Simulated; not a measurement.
**Al2O3 (C2/c): zone-centre phonons and dielectric response**

Perturbation theory with PBEsol in a PAW code on the PBEsol cell, ground state and force constants on a 4×4×4 mesh. (Simulation; spin polarisation is off.)

The symmetry is C2/c (No. 15, monoclinic); a = 8.765 Å, b = 5.734 Å, c = 5.101 Å, β = 114.2° in the conventional setting, 11.69 Å³ an atom. Al is surrounded by 5 O at 1.77–1.99 Å; O is surrounded by 3 Al at 1.77–1.88 Å; O is surrounded by 4 Al at 1.87–1.99 Å.

```xyz
10
Lattice="4.3824 -2.8668 0.0329 4.3824 2.8668 0.0329 -2.1288 0.0000 4.6359" Properties=species:S:1:pos:R:3 pbc="T T T"
Al    0.2116    0.5234    2.6994
Al    6.4244   -0.5234    2.0024
Al    1.2760   -0.5234    0.3814
Al    5.3599    0.5234    4.3203
O     1.7597    0.6262    1.6370
O     3.8502    2.6248    1.1919
O     5.9407    0.6262    0.7467
O     4.8763   -0.6262    3.0647
O     2.7858   -2.6248    3.5098
O     0.6953   -0.6262    3.9550
```

Optical modes without the longitudinal term:
```json
{"ω (cm⁻¹)": "189", "degeneracy": "1", "IR intensity, summed over the level ((D/Å)²/amu)": "0.00"}
{"ω (cm⁻¹)": "256", "degeneracy": "1", "IR intensity, summed over the level ((D/Å)²/amu)": "0.00"}
{"ω (cm⁻¹)": "260", "degeneracy": "1", "IR intensity, summed over the level ((D/Å)²/amu)": "0.00"}
{"ω (cm⁻¹)": "262", "degeneracy": "1", "IR intensity, summed over the level ((D/Å)²/amu)": "0.22"}
{"ω (cm⁻¹)": "300", "degeneracy": "1", "IR intensity, summed over the level ((D/Å)²/amu)": "12.67"}
{"ω (cm⁻¹)": "306", "degeneracy": "1", "IR intensity, summed over the level ((D/Å)²/amu)": "0.09"}
{"ω (cm⁻¹)": "336", "degeneracy": "1", "IR intensity, summed over the level ((D/Å)²/amu)": "0.00"}
{"ω (cm⁻¹)": "340", "degeneracy": "1", "IR intensity, summed over the level ((D/Å)²/amu)": "0.00"}
{"ω (cm⁻¹)": "378", "degeneracy": "1", "IR intensity, summed over the level ((D/Å)²/amu)": "18.67"}
{"ω (cm⁻¹)": "392", "degeneracy": "1", "IR intensity, summed over the level ((D/Å)²/amu)": "0.00"}
{"ω (cm⁻¹)": "426", "degeneracy": "1", "IR intensity, summed over the level ((D/Å)²/amu)": "0.00"}
{"ω (cm⁻¹)": "457", "degeneracy": "1", "IR intensity, summed over the level ((D/Å)²/amu)": "0.00"}
{"ω (cm⁻¹)": "467", "degeneracy": "1", "IR intensity, summed over the level ((D/Å)²/amu)": "37.90"}
{"ω (cm⁻¹)": "471", "degeneracy": "1", "IR intensity, summed over the level ((D/Å)²/amu)": "9.65"}
{"ω (cm⁻¹)": "520", "degeneracy": "1", "IR intensity, summed over the level ((D/Å)²/amu)": "0.08"}
{"ω (cm⁻¹)": "534", "degeneracy": "1", "IR intensity, summed over the level ((D/Å)²/amu)": "0.00"}
{"ω (cm⁻¹)": "602", "degeneracy": "1", "IR intensity, summed over the level ((D/Å)²/amu)": "2.54"}
{"ω (cm⁻¹)": "618", "degeneracy": "1", "IR intensity, summed over the level ((D/Å)²/amu)": "0.00"}
{"ω (cm⁻¹)": "624", "degeneracy": "1", "IR intensity, summed over the level ((D/Å)²/amu)": "0.00"}
{"ω (cm⁻¹)": "638", "degeneracy": "1", "IR intensity, summed over the level ((D/Å)²/amu)": "0.00"}
{"ω (cm⁻¹)": "643", "degeneracy": "1", "IR intensity, summed over the level ((D/Å)²/amu)": "33.61"}
{"ω (cm⁻¹)": "643", "degeneracy": "1", "IR intensity, summed over the level ((D/Å)²/amu)": "0.53"}
{"ω (cm⁻¹)": "671", "degeneracy": "1", "IR intensity, summed over the level ((D/Å)²/amu)": "0.00"}
{"ω (cm⁻¹)": "818", "degeneracy": "1", "IR intensity, summed over the level ((D/Å)²/amu)": "8.13"}
{"ω (cm⁻¹)": "819", "degeneracy": "1", "IR intensity, summed over the level ((D/Å)²/amu)": "39.77"}
{"ω (cm⁻¹)": "861", "degeneracy": "1", "IR intensity, summed over the level ((D/Å)²/amu)": "0.00"}
{"ω (cm⁻¹)": "863", "degeneracy": "1", "IR intensity, summed over the level ((D/Å)²/amu)": "0.00"}
```

All optical modes at Γ are real, from 189 to 863 cm⁻¹ without the longitudinal term; this says nothing of other wave vectors. With the long-range field the highest mode reaches 985 cm⁻¹. Of the real levels 12 are infrared active, the strongest at 819 cm⁻¹.

ε∞: a tensor with principal values 2.68, 2.69, 2.83. With the ions relaxed, ε⁰ is a tensor with principal values 4.7, 5.4, 10.0. Born charges, averaged over directions: Al +2.67, O -1.86 to -1.74 e.

For comparison, on the r2SCAN cell the mean ε∞ is 2.58 with r2SCAN (ground state on 4×4×4; least gap 5.43 eV).

Time and hardware: 7 timed runs behind this took 5.3 to 77 s of wall time each (median 24 s), on 4 threads of Arm Neoverse V2. Of these: PBE band structure (10 atoms), 5.3 s; r2SCAN single point (10 atoms), 8.8 s; PBE relaxation (10 atoms), 19 s; PBEsol relaxation (10 atoms), 24 s; r2SCAN relaxation (10 atoms), 41 s; PBEsol phonon run, 63 s. Launch command: `dft run input.yaml --threads 4 --pin off --max-ram 6451MiB --backend cpu --events-out ev --progress --plain --runs-dir out`. Each time covers all that its run computed. The hosts were shared, and the program was a development build.
